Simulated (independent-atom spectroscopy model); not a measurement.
**Simulated characterisation of Cu₂SnTe₃**

Density 5.913 g/cm³ (from a DFT-relaxed cell); formula mass 629 g/mol; mass fractions Cu 20.2 %, Sn 18.9 %, Te 60.9 %.

**Core-loss edges.** Simulated for a thin specimen: atoms × partial cross section (first Born approximation, Dirac-Hartree-Slater continuum), single scattering, no white lines or giant resonances. Listed are K, p, d and f edges from 35 to 3200 eV; where a pair is split by more than 0.35 of the window only the lower edge is given, and overlap of windows is ignored.

Conditions: 200 keV beam, collection semi-angle 20 mrad, window 100 eV.

```
edge (eV)  assignment  relative intensity  cross section (b)
       40     Te N4,5               100.0             704000
       75     Cu M2,3                 2.9              30800
       84     Sn N2,3                 1.5              31400
      103     Te N2,3                 3.2              22300
      485     Sn M4,5                0.59              12600
      573     Te M4,5                 1.7              11700
      715       Sn M3               0.045                945
      821       Te M3                0.11                754
      933     Cu L2,3                0.17               1760
```

**Electron mean free paths.** Calculated: TPP-2M for λ, Dirac partial waves of free atoms for elastic scattering, and the effective attenuation length L = λ(1 − 0.738 ω), ω being the single-scattering albedo. The TPP-2M gap parameter is set to 0, which shortens the paths if the solid is an insulator. Both formulas are extrapolated above 2 keV.

TPP-2M valence count per formula unit: 44; free-electron plasmon energy 18.5 eV.

```tsv
energy (eV)	inelastic λ (nm)	elastic (nm)	transport (nm)	albedo	attenuation length (nm)
102	0.511	0.712	1.24	0.291	0.401
200	0.685	0.674	1.65	0.294	0.536
257	0.790	0.715	1.86	0.299	0.616
500	1.22	0.913	2.93	0.294	0.954
1000	2.02	1.28	5.97	0.253	1.64
2000	3.47	1.82	14.1	0.198	2.96
5000	7.32	3.04	50.5	0.127	6.63
10000	13.1	4.67	143	0.084	12.3
```

**X-ray fluorescence.** Simulated primary fluorescence of a thick homogeneous sample (Sherman equation, xraylib cascade cross sections); no secondary enhancement or detector response. Only a fixed set of main lines is modelled (Kα, Kβ; from Sc Lℓ, Lη, Lα, Lβ1-4,6,15, Lγ1-3; from Gd Mα and Mβ, which are rough), and Siegbahn partners within 80 eV are merged at their weighted mean. Lines under 1 keV or 0.3 % are left out.

Conditions: 17.479 keV photons, incidence 45°, take-off 45° from the surface.

```
energy (keV)  assignment  relative intensity  depth (μm)
       3.443    Sn Lα1,2                 2.1         2.3
       3.663      Sn Lβ1                 1.1         2.7
       3.734    Sn Lβ3,4                0.98         2.8
       3.768    Te Lα1,2                 9.2         2.9
       3.905   Sn Lβ2,15                0.33         3.1
       4.029      Te Lβ1                 4.7         2.5
       4.101    Te Lβ3,4                 3.4         2.6
       4.302   Te Lβ2,15                 1.1         2.6
       4.572      Te Lγ1                0.42         1.7
       4.829    Te Lγ2,3                0.42         1.6
       8.041    Cu Kα1,2               100.0         4.7
       8.905    Cu Kβ1,3                16.8         5.9
```

The depth is the 1/e sampling depth of each line in this geometry.

**Photoelectron survey.** Simulated survey. Each area is atoms × Dirac-Hartree-Slater cross section × dipole angular factor (unpolarised light) × TPP-2M mean free path, with flat transmission and tabulated elemental binding energies, so there are no chemical shifts. The TPP-2M gap parameter is set to 0, which shortens the paths if the solid is an insulator. Listed are full shells bound by more than 14 eV, with kinetic energy above 150 eV and area above 1 % of the strongest (a doublet is listed only if both partners pass the cuts on binding and kinetic energy, and then whole if its stronger partner passes 1 %); Auger lines and the 2s levels of N, O and F are left out, and shallow levels are bands in real solids.

Conditions: photon energy 1253.6 eV, 54.7° between source and analyser.

| binding energy (eV) | assignment | relative intensity |
| --- | --- | --- |
| 23.9 | Sn 4d5/2 | 4.5 |
| 24.9 | Sn 4d3/2 | 3.1 |
| 40.4 | Te 4d5/2 | 17.8 |
| 41.9 | Te 4d3/2 | 12.3 |
| 75.1 | Cu 3p3/2 | 8.7 |
| 77.3 | Cu 3p1/2 | 4.5 |
| 83.6 | Sn 4p | 6.4 |
| 103.3 | Te 4p | 21.9 |
| 122.5 | Cu 3s | 4.6 |
| 137.1 | Sn 4s | 1.8 |
| 169.4 | Te 4s | 6.0 |
| 484.9 | Sn 3d5/2 | 30.1 |
| 493.2 | Sn 3d3/2 | 20.6 |
| 573.0 | Te 3d5/2 | 100.0 |
| 583.4 | Te 3d3/2 | 68.1 |
| 714.6 | Sn 3p3/2 | 12.5 |
| 756.5 | Sn 3p1/2 | 5.6 |
| 820.8 | Te 3p3/2 | 34.8 |
| 870.8 | Te 3p1/2 | 14.9 |
| 884.7 | Sn 3s | 3.3 |
| 932.7 | Cu 2p3/2 | 36.4 |
| 952.3 | Cu 2p1/2 | 17.9 |
| 1006.0 | Te 3s | 8.1 |
| 1096.7 | Cu 2s | 6.9 |
